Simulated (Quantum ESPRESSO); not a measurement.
Input of a Quantum ESPRESSO 7.5 run:

File pw.in:

```
&CONTROL
  calculation = 'scf'
  prefix = 'pwscf'
  outdir = './tmp'
  pseudo_dir = './pseudo'
  tprnfor = .true.
  tstress = .true.
  disk_io = 'low'
/
&SYSTEM
  ibrav = 0
  celldm(1) = 8
  nat = 3
  ntyp = 2
  ecutwfc = 82
  nbnd = 19
  occupations = 'smearing'
  smearing = 'mv'
  degauss = 0.01469973
/
&ELECTRONS
  conv_thr = 6d-10
  electron_maxstep = 120
  mixing_beta = 0.3
/
ATOMIC_SPECIES
Nb    92.9064 Nb.upf
B     10.8100 B.upf
CELL_PARAMETERS alat
  0.7289618525744   0.0000000000000   0.0000000000000
 -0.3644809262872   0.6312994827242   0.0000000000000
  0.0000000000000   0.0000000000000   0.7809293210016
ATOMIC_POSITIONS crystal
Nb     0.0000000000    0.0000000000    0.0000000000
B      0.6666666667    0.3333333333    0.5000000000
B      0.3333333333    0.6666666667    0.5000000000
K_POINTS automatic
8 8 6 0 0 0
HUBBARD {ortho-atomic}
U Nb-4d 2.0
```

File scf2.in:

```
&CONTROL
  calculation = 'scf'
  prefix = 'pwscf'
  outdir = './tmp'
  pseudo_dir = './pseudo'
  tprnfor = .true.
  tstress = .true.
  disk_io = 'low'
/
&SYSTEM
  ibrav = 0
  celldm(1) = 8
  nat = 3
  ntyp = 2
  ecutwfc = 82
  nbnd = 19
  occupations = 'smearing'
  smearing = 'mv'
  degauss = 0.01469973
/
&ELECTRONS
  conv_thr = 1d-13
  electron_maxstep = 120
  mixing_beta = 0.3
  startingpot = 'file'
  startingwfc = 'file'
/
ATOMIC_SPECIES
Nb    92.9064 Nb.upf
B     10.8100 B.upf
CELL_PARAMETERS alat
  0.7289618525744   0.0000000000000   0.0000000000000
 -0.3644809262872   0.6312994827242   0.0000000000000
  0.0000000000000   0.0000000000000   0.7809293210016
ATOMIC_POSITIONS crystal
Nb     0.0000000000    0.0000000000    0.0000000000
B      0.6666666667    0.3333333333    0.5000000000
B      0.3333333333    0.6666666667    0.5000000000
K_POINTS automatic
8 8 6 0 0 0
HUBBARD {ortho-atomic}
U Nb-4d 2.0
```

File hp.in:

```
&INPUTHP
  prefix = 'pwscf'
  outdir = './tmp'
  nq1 = 2
  nq2 = 2
  nq3 = 2
  conv_thr_chi = 1d-06
  niter_max = 80
  iverbosity = 1
  alpha_mix(1) = 0.15
/
```

Potentials or basis: PseudoDojo 0.4.1 SR PBE standard.

Command:

```console
$ OMP_NUM_THREADS=1 mpirun -n 4 pw.x -nk 4 -in pw.in > pw.out
$ OMP_NUM_THREADS=1 mpirun -n 4 pw.x -nk 4 -in scf2.in > scf2.out
$ OMP_NUM_THREADS=1 mpirun -n 4 hp.x -nk 4 -in hp.in > hp.out
```

(1) Estimate the Hubbard U from linear response.

(2) Estimate the pressure.

(3) What does it give for the band gap on the k mesh?

Results:

(1) 3.26 eV.

(2) 7.3 GPa.

(3) none (metal or under the smearing width).

Caveat: the k mesh is coarse; U without spin polarisation on a metal has little footing; the U is typed as a test and isn't derived for this compound.

Timing: the Quantum ESPRESSO run behind this (3 atoms in its input) took 2 min (wall time) on 4 MPI ranks of Arm Neoverse V2. The host was shared with other jobs, which can slow a run.
